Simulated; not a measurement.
**Bands of HgF2**

```yaml
crystal:
  lattice:
    - [0.00000, 2.77000, 2.77000]
    - [2.77000, 0.00000, 2.77000]
    - [2.77000, 2.77000, 0.00000]
  atoms:
    - { symbol: Hg, position: [0.00000, 0.00000, 0.00000] }
    - { symbol: F, position: [0.25000, 0.25000, 0.25000] }
    - { symbol: F, position: [0.75000, 0.75000, 0.75000] }
```

Atoms are numbered in the order listed.

The conventional cell has a = 5.540 Å, b = 5.540 Å, c = 5.540 Å, α = 90.00°, β = 90.00°, γ = 90.00°. Hg (atom 1) is surrounded by 8 F at 2.40 Å. Around F (atom 2) lie 4 Hg at 2.40 Å.

The geometry is COD entry 1010580, unchecked; take it as a test cell. It is an old determination, and later ones may differ.

No spin–orbit coupling, which matters for the heavy atoms here.

All numbers below come from an electronic-structure code, DFT, PBE, all-electron LAPW, scalar-relativistic.

Settings: a Γ-centred 8×8×8 k mesh, Fermi–Dirac smearing of 0.02 eV, basis error target 0.5 meV/atom, no spin polarisation.

Points in fractions of the reciprocal vectors of this cell: Γ (0, 0, 0), X (0.5, 0, 0.5), U (0.625, 0.25, 0.625), K (0.375, 0.375, 0.75), L (0.5, 0.5, 0.5), W (0.5, 0.25, 0.75). The path joins them by straight lines in the order Γ–X–U–K–Γ–L–W–X; legs that retrace an earlier one aren't tabulated. Energies are in eV from the top of the valence band.

(1) Metal or insulator at this level of theory?

(2) Tabulate bands 26 to 32, counted from the lowest band of the run, along the path.

Results:

(1) An insulator or semiconductor: gap 0.94 eV, direct at Γ.

(2) 
```csv
k (1/Å),point,band 26,band 27,band 28,band 29,band 30,band 31,band 32
0.00,Γ,-1.48,0.00,0.00,0.00,0.94,11.85,11.85
0.28,,-1.56,-0.12,-0.12,-0.09,1.77,10.79,12.06
0.57,,-1.95,-0.36,-0.25,-0.25,3.22,9.50,12.52
0.85,,-2.61,-0.78,-0.24,-0.24,4.61,8.82,12.87
1.13,X,-2.64,-1.07,-0.21,-0.21,5.28,8.71,11.73
1.23,,-2.57,-1.08,-0.26,-0.21,5.28,8.78,11.60
1.33,,-2.38,-1.11,-0.38,-0.21,5.28,9.00,11.28
1.43,,-2.16,-1.20,-0.53,-0.21,5.27,9.34,10.86
1.54,U,-1.93,-1.38,-0.63,-0.21,5.23,9.76,10.41
1.71,,-1.84,-1.47,-0.77,-0.18,5.20,9.84,10.56
1.88,,-1.78,-1.52,-0.88,-0.16,5.18,9.79,11.00
2.06,,-1.84,-1.47,-0.77,-0.18,5.20,9.84,10.56
2.23,K,-1.93,-1.38,-0.63,-0.21,5.23,9.76,10.41
2.53,,-1.98,-1.33,-0.64,-0.18,4.74,9.40,11.16
2.83,,-1.63,-0.75,-0.49,-0.11,3.47,9.49,12.06
3.13,,-1.49,-0.21,-0.19,-0.03,1.88,10.67,12.05
3.43,Γ,-1.48,0.00,0.00,0.00,0.94,11.85,11.85
3.68,,-1.50,-0.22,-0.04,-0.04,1.62,10.93,12.06
3.92,,-1.67,-0.87,-0.10,-0.10,2.91,9.64,12.58
4.17,,-2.00,-1.77,-0.11,-0.11,4.11,8.68,13.15
4.41,L,-2.23,-2.23,-0.10,-0.10,4.65,8.28,13.40
4.62,,-2.21,-1.96,-0.21,-0.13,4.72,8.47,12.86
4.82,,-2.13,-1.63,-0.51,-0.17,4.93,9.00,11.84
5.02,,-1.78,-1.52,-0.88,-0.16,5.18,9.79,11.00
5.22,W,-1.51,-1.51,-1.15,-0.14,5.30,10.68,10.68
5.36,,-1.98,-1.14,-1.04,-0.15,5.30,9.92,10.99
5.50,,-2.34,-1.11,-0.62,-0.17,5.29,9.28,11.21
5.64,,-2.53,-1.08,-0.32,-0.20,5.28,8.86,11.52
5.78,X,-2.64,-1.07,-0.21,-0.21,5.28,8.71,11.73
```

Cost: the run behind this (3 atoms in its input) needed 32 s on one thread (processor not recorded). The command was `dft run input.yaml --threads 1 --pin off --max-ram 3072MiB --backend cpu --events-out ev --progress --plain --runs-dir out`. The program was a development build.
